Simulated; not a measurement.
# Cu2O with fluorine replacing O: do the settings matter for the field gradients?

Cell: a supercell of Cu2O (cuprite type, Pn-3m) built from a structure deposited in the COD (the entry's cell lengths or inner coordinates differ somewhat from later room-temperature determinations), with all atoms left at the host's positions.

Space group I-43m (No. 217); a = 8.5200 Å.

| site | Wyckoff | site symmetry | x | y | z |
| --- | --- | --- | --- | --- | --- |
| Cu1 | 8c | .3m | 0.1250 | 0.1250 | 0.1250 |
| Cu2 | 24g | ..m | 0.1250 | 0.1250 | 0.6250 |
| F | 2a | -43m | 0.0000 | 0.0000 | 0.0000 |
| O18 | 6b | -42.m | 0.0000 | 0.0000 | 0.5000 |
| O21 | 8c | .3m | 0.2500 | 0.2500 | 0.2500 |

One atom of each set is listed; the run and its k-mesh use a cell of 24 atoms with edges of 7.38, 7.38, 7.38 Å.

Reference run. Method: Kohn–Sham DFT, PBE, plane waves and PAW, scalar-relativistic, collinear spin, 420 eV cutoff, Γ-centred 3×3×3 k-points, Fermi–Dirac smearing 0.01 eV. Start moments as typed (μB): 1 on each F, none on the rest.

Question: The input is changed as follows: `scf.occupations.method`: fermi_dirac → gaussian; `basis.ecutrho_ratio`: not typed → 4; `hamiltonian.xc`: pbe → rpbe. What happens to V_zz (10²¹ V/m²) and η?

Answer: 

```
site  V_zz reference  η reference  V_zz changed  η changed
 Cu1           -4.39         0.00         -4.62       0.00
 Cu2           -5.82         0.06         -6.04       0.05
   F            0.00            –          0.00          –
 O18            0.35         0.00          0.35       0.00
 O21            0.58         0.00          0.58       0.00
```

The largest change of V_zz is on Cu1, from -4.39 to -4.62. In per cent, |V_zz| changes by +4 to +5 on Cu (all sites that start above 2). Its pressure is 11 GPa, against 6 GPa in the reference run. SCF iterations: 19 and 20.

On the reference run: The defect repeats with the cell of 24 atoms, so it feels its images: sites between two images don't show the values beside a lone defect, and zeros or small values of η there can come from the images' arrangement. Cu carries a gradient in the pure host already, so the values there aren't the defect's effect alone. The defect cell has no gap above 0.1 eV on its mesh, so the values can hang on the smearing and the k-mesh. Semilocal functionals underestimate gradients at Cu(I) with two or three neighbours, in Cu₂O by a fifth to nearly a half. The cell keeps the host's lattice, where the PBE pressure is 6 GPa. The start moments die out, and the run ends without spin. The neighbours have not yet relaxed around the defect (largest force 1.6 eV/Å), so a real crystal will differ.

Run times: of two timed runs behind this (inputs of 24 atoms), the shorter took 39 s of wall time and the longer 43 s, on 4 threads of Arm Neoverse V2. Launch command: `dft run input.yaml --threads 4 --pin off --max-ram 8192MiB --backend cpu --events-out ev --progress --plain --runs-dir out`. The machines were shared with other jobs. The program was a development build.
